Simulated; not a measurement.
## LaYO3 (Pnma) by several functionals

Measured values to be reproduced:
- lattice constant a: 6.086 Å (b, Pbnm setting (the paper's b, this cell's a); quoted in “Si-compatible candidates for high-K dielectrics with the Pbnm perovskite structure”, 2010, arxiv:1005.2767)
- lattice constant b: 8.511 Å (c, Pbnm setting (the paper's c, this cell's b); quoted in “Si-compatible candidates for high-K dielectrics with the Pbnm perovskite structure”, 2010, arxiv:1005.2767)
- lattice constant c: 5.89 Å (a, Pbnm setting (the paper's a, this cell's c); quoted in “Si-compatible candidates for high-K dielectrics with the Pbnm perovskite structure”, 2010, arxiv:1005.2767)

The calculated numbers come from a plane-wave code. (Simulation; no magnetic order is allowed.)

The cell is a 20-atom cell of LaYO3 (Pnma) from a materials database; cell and atoms were relaxed with r2SCAN. Space group Pnma (No. 62), orthorhombic; a = 6.089 Å, b = 8.526 Å, c = 5.884 Å in the conventional setting, 15.27 Å³ an atom. La is surrounded by 6 O at 2.37–2.79 Å; Y is surrounded by 6 O at 2.24–2.29 Å; O is surrounded by 2 Y at 2.24–2.26 Å and 2 La at 2.38–2.79 Å; O is surrounded by 2 Y at 2.29 Å and 2 La at 2.37–2.53 Å.

```cif
data_structure
_symmetry_space_group_name_H-M 'Pnma'
_symmetry_Int_Tables_number 62
_cell_length_a 6.0892
_cell_length_b 8.5264
_cell_length_c 5.8841
_cell_angle_alpha 90.000
_cell_angle_beta 90.000
_cell_angle_gamma 90.000
_cell_volume 305.49
loop_
_atom_site_label
_atom_site_type_symbol
_atom_site_symmetry_multiplicity
_atom_site_Wyckoff_symbol
_atom_site_fract_x
_atom_site_fract_y
_atom_site_fract_z
_atom_site_occupancy
La1 La 4 c 0.45097 0.25000 0.98430 1
Y1 Y 4 a 0.00000 0.00000 0.00000 1
O1 O 8 d 0.19378 0.06905 0.69198 1
O2 O 4 c 0.05950 0.25000 0.12962 1
```

Relaxed lattice by functional, symmetry kept:
```tsv
functional	k mesh	a (Å)	b (Å)	c (Å)	volume (Å³/atom)
PBE	4×4×4	6.108	8.594	5.904	15.49
r2SCAN	4×4×4	6.089	8.526	5.884	15.27
```

On this one geometry the levels give:
```tsv
level	k mesh	gap (eV)	kind	edges	least direct gap (eV)
PBE+SOC	4×4×4	4.37	indirect	(1/8, 0, 0.302) → Γ	4.42
r2SCAN	4×4×4	4.97	indirect	(1/8, 0, 0.302) → Γ	5.01
HSE06	4×2×4	6.31	indirect	(1/8, 0, 0.302) → Γ–Z (0.50)	6.33
PBE0	4×2×4	7.07	indirect	(1/8, 0, 0.302) → Γ–Z (0.50)	7.09
```
Wave cutoffs: 420 eV, 500 eV (r2SCAN).
Points off the special ones are mesh points or PBE's searched band edges, reused at the other levels. PBE's own run along the path (4.38 eV) came before the search for the edges and missed one, so it isn't listed.

The HSE06 gap is indirect, 6.31 eV (k = (1/8, 0, 0.302) to Γ–Z (0.50 of the way from Γ)), below the direct gap of 6.33 eV at k = (1/8, 0, 0.302).

Direct and least gap lie within 0.04 eV at some levels, so the kind of gap isn't settled.

Calculation and measurement side by side:
- Lattice constant a, measured 6.086 Å: PBE 6.108 (+0.4 %), r2SCAN 6.089 (+0.1 %).
- Lattice constant b, measured 8.511 Å: PBE 8.594 (+1.0 %), r2SCAN 8.526 (+0.2 %).
- Lattice constant c, measured 5.89 Å: PBE 5.904 (+0.2 %), r2SCAN 5.884 (-0.1 %).
The calculated lattice is static; the measured one holds thermal expansion and zero-point motion. Reports marked as nanostructured, strained, doped, implanted or mixed samples were set aside.

Only the levels marked +SOC include spin-orbit coupling.

Coordinates of k points refer to the reciprocal vectors of the primitive cell of the runs.

The meshes of the hybrids are coarse, so their gaps aren't converged to the digits shown.

Time and hardware: 7 timed runs behind this (inputs of 20 atoms) took 8.3 s to 4 min of wall time each (median 26 s), on one NVIDIA H100 GPU, with 2 threads of AMD EPYC 7R13 (Zen 3). For example: r2SCAN single point, 8.3 s; PBE band structure, 8.8 s; PBE relaxation, 22 s; r2SCAN relaxation, 37 s; HSE06 single point, 3.4 min; PBE0 single point, 4 min. The times give a sense of scale, and aren't a controlled comparison. The hosts were shared with other jobs. The program was a development build.
